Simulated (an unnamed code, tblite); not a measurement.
HgI: GFN1-xTB, run from Python

These are simulated results from tblite 0.8.0, not measurements. The cell began as a measured structure and was relaxed with r2SCAN+rVV10 in plane waves (unnamed code). All runs are without spin polarisation.

The symmetry is I4/mmm (No. 139, tetragonal); conventional cell a = 4.890 Å, c = 11.753 Å, 35.13 Å³ an atom. Hg is surrounded by 1 Hg at 2.61 Å and 1 I at 2.77 Å; I is surrounded by 1 Hg at 2.77 Å.

tblite solves periodic systems at the zone centre alone, so the script builds a cluster of 2×2×1 conventional cells (32 atoms), which folds in a coarse mesh of k points.

Input script:

```python
import json
from ase import Atoms
from ase.build import make_supercell
from ase.units import Bohr, GPa, Hartree
from tblite.interface import Calculator

atoms = Atoms(['Hg', 'Hg', 'I', 'I'],
              cell=[[-2.44504418, 2.44504418, 5.87635627], [2.44504418, -2.44504418, 5.87635627], [2.44504418, 2.44504418, -5.87635627]],
              scaled_positions=[[0.111149856, 0.111149856, 0.0], [0.888850144, 0.888850144, 0.0], [0.346694707, 0.346694707, 0.0], [0.653305293, 0.653305293, 0.0]],
              pbc=True)
cluster = make_supercell(atoms, [[0, 2, 2], [2, 0, 2], [1, 1, 0]])
calc = Calculator('GFN1-xTB', cluster.numbers, cluster.positions / Bohr, lattice=cluster.cell[:] / Bohr, periodic=cluster.pbc)
calc.set('temperature', 0.02 / Hartree)
calc.set('max-iter', 150)
res = calc.singlepoint()
levels = res.get('orbital-energies') * Hartree
nv = round(res.get('orbital-occupations').sum() / 2)
cells = len(cluster) // len(atoms)
out = {'energy_per_cell': res.get('energy') * Hartree / cells, 'homo': levels[nv - 1], 'lumo': levels[nv],
       'stress': (-res.get('virial') * Hartree / cluster.get_volume() / GPa).tolist(), 'charges': res.get('charges')[:len(atoms)].tolist(), 'electrons': 2 * nv / cells}
json.dump(out, open('results.json', 'w'))
for key, value in out.items():
    print(key, value)
```

Command: `python run.py`.

Output:

```
------------------------------------------------------------
  cycle        total energy    energy error   density error
------------------------------------------------------------
      1     -78.89672645073  -7.8709503E+01   4.7754498E-01
      2     -78.95276978050  -5.6043330E-02   2.5877649E-01
      3     -78.97392343646  -2.1153656E-02   3.0827530E-03
      4     -78.97398736330  -6.3926834E-05   1.4580987E-03
      5     -78.97398760156  -2.3826613E-07   9.5121899E-05
      6     -78.97398765429  -5.2728311E-08   1.5992399E-06
------------------------------------------------------------

energy_per_cell -268.6239579930697
homo -7.005117079793564
lumo -3.7423001809180625
stress [[1.3841411020341825, 2.5797829537282414e-06, 7.483187718029464e-15], [2.5797829538023695e-06, 1.3841411020341925, 1.2764113967422477e-14], [7.510631315333217e-15, 1.2767093665099902e-14, 2.2798475708877763]]
charges [0.09283660731046806, 0.09283660731047028, -0.09285163528311983, -0.09285163528312568]
electrons 18.0
```

The cycle table is in hartree for the whole cluster, and the lines after it are in eV (the energy for one cell). The printed stress is in GPa and positive in compression, and the pressure is its mean diagonal.

GFN1-xTB gives a gap of 3.26 eV. On the same cell, plane-wave PBE (unnamed code, 8×8×8 k points and the special points) gives a gap of 1.39 eV and r2SCAN a gap of 1.71 eV; on shared hosts these took about 18 and 47 core-seconds on the 4-atom cell. Spin-orbit coupling, left out in all these runs, can cut or reorder the gap by tenths of an eV, up to about 1 eV with Pb or Bi. xTB was fitted to molecules, so gaps, charges and pressures of solids can be far off, and the gap also depends on the size of the cluster.

The same script was run on cells scaled at fixed shape and fractional coordinates:

```tsv
volume (Å³/atom)	energy (meV/atom)	pressure (GPa, positive in compression)	gap (eV)
30.91	144.2	10.37	3.42
33.02	43.9	5.22	3.36
35.13	0.0	1.68	3.26
37.24	-5.1	-0.75	3.13
39.35	16.5	-2.43	2.99
```

A Birch-Murnaghan fit puts the minimum at 36.50 Å³/atom, 3.9 % above the given cell, with a bulk modulus of 39.7 GPa at fixed shape.

xTB was fitted mostly to molecules, and a small cluster samples few k points, so gaps, pressures and kinks along a curve can be far from a solid's.

Spin-orbit coupling is left out; in compounds of Pb, Bi, Tl or Hg it can lower a gap by up to about 1 eV, split its edges or invert the bands.
